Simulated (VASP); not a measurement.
Runs of VASP 6.6.1 on InCo3N. It takes space group Pm-3m (No. 221, cubic). Conventional cell: a = 3.827 Å, b = 3.827 Å, c = 3.827 Å, α = 90.00°, β = 90.00°, γ = 90.00°. Around In (site symmetry m-3m) lie 12 Co at 2.71 Å. Around Co (site symmetry 4/mmm) lie 2 N at 1.91 Å. N (site symmetry m-3m) is surrounded by 6 Co at 1.91 Å. The cell comes from a database or a generator and needn't be the stable form of this composition.

```tsv
level	potentials or basis	pressure (GPa)	moment (μB)
revPBE	VASP PAW PBE potentials, release 64 (In_d, Co, N)	(b)	2.83
BLYP	VASP PAW PBE potentials, release 64 (In_d, Co, N)	(c)	2.57
r2SCAN	VASP PAW PBE potentials, release 64 (In_d, Co, N)	0.0	3.35
TB-mBJ	VASP PAW PBE potentials, release 64 (In_d, Co, N)	-	3.50
RPBE	VASP PAW PBE potentials, release 64 (In_d, Co, N)	8.5	(a)
PBE	VASP PAW PBE potentials, release 64 (In_d, Co, N)	3.2	2.74
PBEsol	VASP PAW PBE potentials, release 64 (In_d, Co, N)	-6.1	2.58
LDA	VASP PAW LDA potentials, release 64 (In_d, Co, N)	-13.2	2.21
```

Alike in all rows: task band structure; spin collinear, ferromagnetic start; cell as given; k mesh 5 × 5 × 5; cutoff (eV) 520; smearing fermi-dirac 0.05 eV.

Question: Estimate the missing entries.

Answer: (a) 2.87; (b) 7.1; (c) 13.2.

Caveats: the PAW data sets were made with another functional, which shifts forces and pressure a little (some runs).

Run times: 8 timed runs behind this (inputs of 5 atoms) took 1.7 to 6.8 min of wall time each (median 1.9 min), on one MPI rank of Intel Xeon Platinum 8259CL (Skylake/Cascade Lake). Of these: LDA band structure, 1.7 min; PBE band structure, 1.9 min; BLYP band structure, 2.2 min; TB-mBJ band structure, 6.8 min. The times give a sense of scale, and aren't a controlled comparison. The hosts were shared with other jobs.
